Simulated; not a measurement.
LaN under changes of volume

One of the cells (18.666 Å³/atom); the others are scaled copies at fixed shape and fractional positions:

```
CELL_PARAMETERS angstrom
4.45848 0.00000 0.00000
0.00000 4.45848 0.00000
0.00000 0.00000 3.75611
ATOMIC_POSITIONS crystal
La 0.00000 0.50000 0.73851
La 0.50000 0.00000 0.26149
N 0.00000 0.00000 0.00000
N 0.50000 0.50000 0.00000
```

The cell comes from a database or a generator and needn't be the stable form of this composition.

```yaml
Program: an electronic-structure code
Functional: PBEsol
Potentials_or_basis: all-electron LAPW, scalar-relativistic
Cutoff: 253 eV (chosen from the basis error)
Basis_error_allowed: 0.001 eV/atom
k_mesh: 6 × 6 × 7
Occupations: fermi-dirac, width 0.05 eV
Spin: no spin polarisation
```

| volume (Å³/atom) | energy over the lowest point (meV/atom) | pressure (GPa) | gap on the mesh (eV) | largest force (eV/Å) |
| --- | --- | --- | --- | --- |
| 17.546 | ? | ? | ? | ? |
| 17.919 | 0.00 | 0.4 | 1.62 | 0.351 |
| 18.293 | 1.93 | -2.0 | 1.62 | 0.095 |
| 18.666 | 9.08 | -4.1 | 1.63 | 0.143 |
| 19.039 | 20.95 | -6.0 | 1.60 | 0.363 |
| 19.413 | 37.05 | -7.8 | 1.52 | 0.567 |
| 19.786 | 56.98 | -9.3 | 1.44 | 0.756 |

What does the run at 17.546 Å³/atom give?

Energy over the lowest point 3.88 meV/atom; pressure 3.0 GPa; gap on the mesh 1.61 eV; largest force 0.627 eV/Å.

Worked out: A Birch-Murnaghan fit of order 3 (a polynomial in V^(-2/3)) to the other rows has its minimum at 17.98 Å³/atom with B0 = V·E''(V) = 118 GPa and B' = 4.0 at fixed shape and positions, which overstates the stiffness. It gives 3.86 meV/atom at 17.546 Å³/atom, against the run's 3.88, and -dE/dV = 3.0 GPa, against 3.0. A parabola through the other rows of the gap, of slope 3.23 eV per unit of ln V there, extrapolates to 1.56 eV, against the run's 1.61.

Energies are extrapolated to zero smearing.

Caveats: spin-orbit coupling is left out, which moves the levels of the heavy elements; an odd mesh through Γ misses points on the zone boundary, where band edges often lie.

Time and hardware: 7 timed runs behind this (PBEsol single point; inputs of 4 atoms) took 9.9 to 11 s of wall time each (median 10 s), on 4 threads of Arm Neoverse V1. Launch command: `dft run input.yaml --threads 4 --pin off --max-ram 12288MiB --backend cpu --events-out ev --progress --plain --runs-dir out`. The hosts were shared, so the times are rough. The program was a development build.
